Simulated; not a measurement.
EuGe3Ir:

```
Ir Eu Ge
1.0
    -2.23615    2.23615    5.06737
     2.23615   -2.23615    5.06737
     2.23615    2.23615   -5.06737
Ir Eu Ge
1 1 3
Direct
  0.34772 0.34772 0.00000
  0.00035 0.00035 0.00000
  0.58438 0.58438 0.00000
  0.74508 0.24508 0.50000
  0.24508 0.74508 0.50000
```

The cell is a database's computed one.

Below is the output of the program for this cell. Logs are shortened: lines on timing, memory, paths and dates and some standing lists are left out, and cuts for length are marked.

```text
Warning: RAYON_NUM_THREADS=2 ignored (pool sized by the plan → 2); use --threads N
Engine: dft, x86_64-unknown-linux-gnu
[... 92 lines left out ...]
  k-point 1: bands = ["-78.4799", "-78.4636", "-35.4227", "-35.4227", "-35.4031", "-35.4031", "-35.4028", "-35.3803", "-27.7989", "-24.7780", "-11.1423", "-11.1404", "-11.1164", "-11.1150", "-11.1147", "-11.1128", "-11.1089", "-11.1064", "-11.1058", "-11.1033", "-11.0427", "-11.0410", "-11.0159", "-11.0131", "-11.0127", "-11.0119", "-11.0110", "-11.0089", "-11.0008", "-10.9983", "-10.9834", "-10.9822", "-10.9545", "-10.9522", "-10.9401", "-10.9397", "-10.9265", "-10.9253", "-10.9249", "-10.9238", "-6.5781", "-6.5228", "-6.5183", "-4.3558", "-4.2930", "-4.2817", "1.9530", "1.9927", "5.6434", "5.6469", "6.1204", "6.1379", "8.3485", "8.3793", "9.0050", "9.0376", "9.9517", "10.0374", "10.4529", "10.4648", "10.8766", "10.9092", "11.4159", "11.4678", "12.0373", "12.2221", "12.3290", "12.4937", "12.5485", "12.7026", "12.9194", "13.0825", "13.0847", "13.1588", "13.1602", "13.2191", "13.2545", "13.3819", "13.6160", "15.4370", "15.7175", "16.0859", "16.2057", "16.3074", "16.4864", "17.1135", "17.3536", "17.4308", "17.5591", "17.6889", "17.7777", "17.7855"]
  k-point 2: bands = ["-78.4799", "-78.4636", "-35.4234", "-35.4233", "-35.4037", "-35.4037", "-35.4025", "-35.3800", "-27.7972", "-24.7755", "-11.1359", "-11.1338", "-11.1261", "-11.1240", "-11.1091", "-11.1059", "-11.1028", "-11.0996", "-11.0920", "-11.0905", "-11.0679", "-11.0662", "-11.0290", "-11.0276", "-11.0036", "-11.0015", "-11.0007", "-11.0007", "-10.9988", "-10.9978", "-10.9803", "-10.9790", "-10.9567", "-10.9545", "-10.9441", "-10.9438", "-10.9307", "-10.9296", "-10.9269", "-10.9258", "-6.5711", "-6.5565", "-6.5514", "-4.3511", "-4.3371", "-4.3294", "3.0756", "3.1204", "4.9259", "4.9285", "5.7168", "5.7245", "7.9561", "7.9927", "9.3044", "9.3488", "9.4911", "9.5414", "10.0998", "10.1799", "10.7236", "10.7597", "11.3127", "11.3972", "11.5560", "11.6595", "11.7958", "11.8314", "12.2714", "12.3984", "13.0462", "13.0915", "13.1119", "13.1304", "13.1315", "13.1577", "13.1746", "15.5122", "15.5922", "15.5947", "15.5993", "16.3063", "16.6057", "17.2651", "17.3459", "17.3990", "17.4923", "17.5231", "17.6490", "17.7433", "17.8347", "17.8454"]
  k-point 29: bands = ["-78.4799", "-78.4636", "-35.4224", "-35.4224", "-35.4031", "-35.4027", "-35.4027", "-35.3806", "-27.7996", "-24.7791", "-11.1470", "-11.1450", "-11.1280", "-11.1264", "-11.1096", "-11.1096", "-11.1088", "-11.1067", "-11.1065", "-11.1065", "-11.0302", "-11.0286", "-11.0192", "-11.0164", "-11.0162", "-11.0134", "-11.0003", "-11.0003", "-10.9979", "-10.9979", "-10.9892", "-10.9883", "-10.9510", "-10.9486", "-10.9400", "-10.9397", "-10.9245", "-10.9245", "-10.9232", "-10.9232", "-6.6101", "-6.5046", "-6.5046", "-4.4188", "-4.2617", "-4.2617", "2.1772", "2.2511", "4.7286", "4.7822", "6.0165", "6.0198", "9.1581", "9.1967", "9.2541", "9.2541", "9.2654", "9.2654", "10.9152", "10.9244", "11.0872", "11.0872", "11.1785", "11.1785", "11.6066", "11.6786", "13.0416", "13.0881", "13.0881", "13.1459", "13.1475", "13.2154", "13.2154", "13.2230", "13.2327", "14.8700", "14.8700", "15.1084", "15.2463", "15.2463", "15.5639", "15.6206", "15.8838", "16.3912", "16.4048", "16.5680", "16.8817", "16.8817", "16.8822", "16.8852", "16.8852", "17.2007"]
```

Write the input and the command behind it.

Single point with PBE, non-collinear spin, random start. The files as run (others can give the same):

input.yaml
```yaml
crystal:
  lattice:
    - [-2.236154, 2.236154, 5.067373]
    - [2.236154, -2.236154, 5.067373]
    - [2.236154, 2.236154, -5.067373]
  atoms:
    - { symbol: Ir, position: [0.347716, 0.347716, 0.0], spin: 0.2, spin_axis: [-0.161, 0.077, 0.09] }
    - { symbol: Eu, position: [0.000351, 0.000351, 0.0], spin: 3.5, spin_axis: [2.299, -2.142, -1.542] }
    - { symbol: Ge, position: [0.584381, 0.584381, 0.0] }
    - { symbol: Ge, position: [0.745076, 0.245076, 0.5] }
    - { symbol: Ge, position: [0.245076, 0.745076, 0.5] }
hamiltonian:
  xc: pbe
  pseudopotentials: { kind: paw }
magnetization:
  noncollinear: true
  spin_orbit: false
kpoints:
  mp_grid: { grid: [6, 6, 6] }
scf:
  occupations: { method: fermi_dirac, width: 0.05 }
output:
  forces: true
  stress: true
  eigenvalues: true
  write_density: true
  write_potential: true
  elf: true
  volumetric_format: npy
```

Potentials or basis: built-in PAW.
Run with:
```console
$ dft run input.yaml --threads 2 --pin off --max-ram 5632MiB --backend cpu --events-out ev --progress --plain --runs-dir out
```

Caveat: without U or exact exchange the f levels are misplaced, which can close gaps and shift moments and volumes.

Cost: the PBE single point behind this (5 atoms in its input) needed 20 s of wall time on 2 threads of AMD EPYC 9R45 (Zen 5), with a peak memory of 0.92 GiB. The host was shared, and the program was a development build.
